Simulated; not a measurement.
**AlBW: relaxation of cell and atoms with PBEsol**

The system is AlBW.

```
W Al B
1.0
     1.60298   -6.95870    0.00000
     1.60298    6.95870    0.00000
     0.00000    0.00000    3.10445
W Al B
2 2 2
Direct
  0.90958 0.09042 0.25000
  0.09042 0.90958 0.75000
  0.30014 0.69986 0.75000
  0.69986 0.30014 0.25000
  0.46548 0.53452 0.75000
  0.53452 0.46548 0.25000
```

The cell comes from a database or a generator and needn't be the stable form of this composition.

```
Program             : unnamed code
Task                : relaxation of cell and atoms
Functional          : PBEsol
Potentials or basis : built-in PAW
Cutoff              : 420 eV (not typed: the program's choice for these potentials)
k mesh              : 9 × 9 × 9
Occupations         : fermi-dirac, width 0.05 eV
Spin                : no spin polarisation
```

```
Relaxed volume                         : 11.48 Å³/atom
Relaxed cell                           : a = 7.144 Å, b = 7.144 Å, c = 3.099 Å, α = 90.00°, β = 90.00°, γ = 154.18°
Space group after relaxing (to 0.05 Å) : Cmcm (No. 63)
Energy gained by relaxing              : 0.6 meV/atom
Ionic steps                            : 6
Pressure after relaxing                : 0.0 GPa
Largest force after relaxing           : 0.006 eV/Å
Band gap on the k mesh                 : none (metal or under the smearing width)
```

Forces in eV/Å, atoms in the order of the input:
```
W    0.000  0.000  0.000
W    0.000  0.000  0.000
Al   0.000  0.000  0.000
Al   0.000  0.000  0.000
B    0.000 -0.006  0.000
B    0.000  0.006  0.000
```

Step by step:
```csv
step,energy change (eV),largest force (eV/Å),volume (Å³)
1,0.0000,0.1611,69.26
2,-0.0029,0.1127,68.76
3,-0.0036,0.0280,68.85
4,-0.0037,0.0168,68.89
5,-0.0037,0.0057,68.89
6,-0.0034,0.0057,68.89
```

Final structure:
```
CELL_PARAMETERS angstrom
1.59622 -6.96363 0.00000
1.59622 6.96363 0.00000
0.00000 0.00000 3.09903
ATOMIC_POSITIONS crystal
W 0.90997 0.09003 0.25000
W 0.09003 0.90997 0.75000
Al 0.30035 0.69965 0.75000
Al 0.69965 0.30035 0.25000
B 0.46576 0.53424 0.75000
B 0.53424 0.46576 0.25000
```

Levels at points of the mesh, in eV from the Fermi level:
| k point | band 18 | band 19 | band 20 | band 21 | band 22 | band 23 |
| --- | --- | --- | --- | --- | --- | --- |
| (0.00, 0.00, 0.00) | -0.62 | 0.09 | 0.37 | 1.05 | 1.12 | 2.10 |

Wall time 39 s on 2 threads of Arm Neoverse V1, on a shared host, peak memory 0.48 GiB.

Caveat: the plane-wave basis is chosen anew once the cell has moved, so the energies of steps on either side of that aren't comparable; the PAW data sets come from PBE, with cores solved anew for the run's functional, which leaves a small shift of forces and pressure. Spin-orbit coupling is left out, which matters for the levels of W.
